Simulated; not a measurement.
# A run on NbAs₂ that went wrong

The input below was meant for crystalline NbAs₂, with PBE, plane waves and PAW.

```yaml
crystal:
  lattice:
    - [4.6785, -1.69115, 0.0]
    - [4.6785, 1.69115, 0.0]
    - [-3.83223, 0.0, 6.78449]
  atoms:
    - { symbol: Nb, position: [0.8444, 0.8444, 0.3044] }
    - { symbol: Nb, position: [0.1556, 0.1556, 0.6956] }
    - { symbol: As, position: [0.0729, 0.2069, 0.0257] }
    - { symbol: As, position: [0.7931, 0.9271, 0.9743] }
    - { symbol: As, position: [0.6068, 0.5828, 0.3928] }
    - { symbol: As, position: [0.4172, 0.3932, 0.6072] }
basis:
  ecutwfc: 90
kpoints:
  mp_grid: { grid: [12, 12, 6] }
hamiltonian:
  xc: pbe
scf:
  occupations: { method: gaussian, width: 0.1 }
  max_iter: 77
output:
  forces: true
  stress: true
  eigenvalues: true
```

Command:

```bash
dft run input.yaml --threads 1 --pin off --max-ram 2560MiB --backend cpu --events-out ev --progress --plain --runs-dir out
```

From the log (HF is the Harris–Foulkes energy, dr2 the density residual in eV):

```text
Warning: basis.ecutwfc = 90 eV is below the records' recommended 420 eV, and the density's cutoff is lower with it unless basis.ecutrho_ratio is high enough to keep the records' density cutoff: compare with a run at a higher cutoff
Pseudopotential: Nb, paw, valence charge 13, recommended cutoff 420 eV (normal)
Pseudopotential: As, paw, valence charge 15, recommended cutoff 420 eV (normal)
Crystal: 6 atoms, lattice volume = 107.358 Å³
Basis set: ecut = 90 eV, 219 PW (Γ), exchange–correlation on 32×32×50 points (8 copies of the dense FFT grid, shifted against one another)
Bands: 52, of which v1, the nominal top of the filled ones, is band 43 counted from 1 (42 counted from 0)
Symmetry: 2 space group operations
Space group: C2 (ITA 5), of the structure as read, at distance tolerance 4.8e-5 Å
k-points: 242 of 864 (time reversal used)
Initial density: superposition of atomic densities, corrected by the library's trained network
SCF iter   1: HF=-27939.749371 eV  Δρ=5.78e-1  dr2=2.27e2
SCF iter   2: HF=-27651.444165 eV  Δρ=1.97e-1  dr2=4.93e1
SCF iter   3: HF=-27623.531164 eV  Δρ=9.06e-2  dr2=2.10e1
SCF iter   4: HF=-27618.905931 eV  Δρ=2.03e-2  dr2=7.75e-1
   ...
SCF iter   9: HF=-27618.703165 eV  Δρ=1.98e-5  dr2=4.88e-7
SCF iter  10: HF=-27618.703165 eV  Δρ=5.47e-6  dr2=1.53e-7
SCF iter  11: F=-27618.703165 eV  HF=-27618.703165 eV  Δρ=9.68e-7  dr2=1.67e-9
SCF 1 converged in 11 iterations: F = -27618.703165 eV  dr2 = 1.67e-9
SCF converged after 11 iterations
Free energy (F): -27618.703165 eV
E sigma→0 (E₀):  -27618.701542 eV
Entropy (-TS):   -0.003247 eV (-0.541 meV/atom)
Fermi energy:    13.661160 eV
--- Forces (eV/Å), atoms counted from 1 ---
  atom   1  Nb    -1.18837031     0.27280874    -1.81504265
  atom   2  Nb     1.18837031     0.27280874     1.81504265
  atom   3  As    14.11447079    -4.33804489    -0.48968292
  atom   4  As   -14.11447079    -4.33804489     0.48968292
  atom   5  As    -1.08655726     4.06562245     6.34747927
  atom   6  As     1.08655726     4.06562245    -6.34747927
--- Stress (GPa, compression-positive) ---
     -123.031270       0.000000      58.230731
        0.000000     -58.972914       0.000000
       58.230731       0.000000       5.991549
  P = ⅓ Tr σ = -58.6709 GPa (-586.709 kbar)
```

**Question.** The run finished without an error. What is wrong all the same?

**Answer.** The fault is a cutoff far under the potentials' need. The plane waves can't represent the pseudo-wavefunctions. The cure is the recommended cutoff.

The change to the input (which also takes the iteration limit of the reference run):

```diff
 basis:
-  ecutwfc: 90
+  ecutwfc: 420
 scf:
-  max_iter: 77
```

The mended run converges, with a pressure of 4.78 GPa, a largest force of 1.049 eV/Å. The faulty run's energy lay 152 eV per atom higher.

The mended run took 4.7 min on 1 thread of Intel(R) Xeon(R) Processor @ 2.50GHz (Skylake/Cascade Lake), on a shared host, peak memory 1.1 GiB.